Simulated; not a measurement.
## SnO2: Gd on a Sn site

All numbers are calculated (PBEsol, collinear spin, no spin-orbit coupling; PAW set soft_2, 420 eV, k-mesh 3×3×3), not measured.

The relaxed host crystal (Kohn–Sham gap 0.92 eV over the whole zone):

```cif
data_structure
_symmetry_space_group_name_H-M 'P 1'
_symmetry_Int_Tables_number 1
_cell_length_a 4.7684
_cell_length_b 4.7684
_cell_length_c 3.2124
_cell_angle_alpha 90.000
_cell_angle_beta 90.000
_cell_angle_gamma 90.000
_cell_volume 73.04
loop_
_atom_site_label
_atom_site_type_symbol
_atom_site_fract_x
_atom_site_fract_y
_atom_site_fract_z
_atom_site_occupancy
Sn1 Sn 0.50000 0.50000 0.50000 1
Sn2 Sn 0.00000 0.00000 0.00000 1
O1 O 0.19375 0.80625 0.50000 1
O2 O 0.80625 0.19375 0.50000 1
O3 O 0.30625 0.30625 0.00000 1
O4 O 0.69375 0.69375 0.00000 1
```

Supercell of 24 atoms, rows of the matrix [[-1,1,0],[-1,-1,0],[1,0,2]] times the cell vectors; Gd on a Sn site at (0.500, 0.500, 0.500) in fractions of the cell above. Atoms are relaxed at the host's cell; charged cells sit in a uniform background. The cell loses 1 of its 8 Sn, so this is a heavily doped crystal.

The defect was relaxed in the charges 0, -1. Distances from the Gd atom (Å), by shell of the perfect crystal:

| shell | perfect crystal | state A | state B |
| --- | --- | --- | --- |
| 6 O | 2.07 | 2.20 (2.14 to 2.23) | 2.19 (2.14 to 2.21) |

| state | moment of the cell (μB) | moment on Gd (μB) | 4f electrons on Gd | gap of the cell on the mesh (eV) | carriers |
| --- | --- | --- | --- | --- | --- |
| A | 7.00 | 6.70 | 7.2 | 0.83 | none in the bands |
| B | 6.08 | 6.53 | 7.1 | 0.00 | in a band of the host or near its edge |

On this mesh the host's own supercell has a gap of 0.92 eV.

Question: Which state has which charge?

Answer: A has charge -1; B has charge 0.

Question: What do these numbers say about the valence and the carriers?

Answer: The moment on Gd matches Gd3+ (4f7) at charge -1. At charge 0 a carrier lies in a band of the host or at its edge (levels aligned by the semicore states), so it isn't shown to be bound to the defect (semilocal functionals spread carriers too far and can miss a bound one), and no level is taken from that state.

No formation energy is given, since the neutral cell holds a carrier in a band.

Relaxed cell at charge -1:

```
SnO2 Gd_Sn charge -1
1.0
    -4.7684    4.7684    0.0000
    -4.7684   -4.7684    0.0000
     4.7684    0.0000    6.4248
Gd Sn O
1 7 16
Direct
  0.6250 0.1250 0.2500
  0.8769 0.3769 0.7539
  0.1250 0.6250 0.2500
  0.3731 0.8731 0.7461
  0.4968 0.4968 0.9936
  0.7532 0.7532 0.5064
  0.0007 0.0007 0.0014
  0.2493 0.2493 0.4986
  0.9421 0.1250 0.2500
  0.1766 0.3721 0.7443
  0.4330 0.6250 0.2500
  0.6823 0.8779 0.7557
  0.3079 0.1250 0.2500
  0.5677 0.3721 0.7443
  0.8170 0.6250 0.2500
  0.0734 0.8779 0.7557
  0.4887 0.1927 0.9774
  0.7613 0.4653 0.5226
  0.0015 0.6942 0.0030
  0.2485 0.9412 0.4970
  0.4887 0.7847 0.9774
  0.7613 0.0573 0.5226
  0.0015 0.3088 0.0030
  0.2485 0.5558 0.4970
```

Caveats: Gd without a U keeps its half-filled shell, but its 4f levels lie too near the Fermi level; open f or d shells may hold a state above the lowest; semilocal functionals make gaps too small, which shifts levels too; small supercell, so energies and levels can be off by tenths of an eV; the atoms kept the symmetry of the start, so a distorted state could lie lower.

Time and hardware: 6 of the runs behind this took 1.8 to 42 s of wall time each (median 14 s), on 8 threads of Arm Neoverse V2. Of these: PBEsol single point (24 atoms), 1.8 s; PBEsol cell relaxation (6 atoms), 4.4 s; PBEsol phonon run, 24 s; PBEsol relaxation (2 runs, 24 atoms), 32 to 42 s each. Launch command: `dft run input.yaml --threads 8 --pin off --max-ram 16384MiB --backend cpu --events-out ev --progress --plain --runs-dir out`. This isn't a like-for-like benchmark. The machines were shared, and the program was a development build.
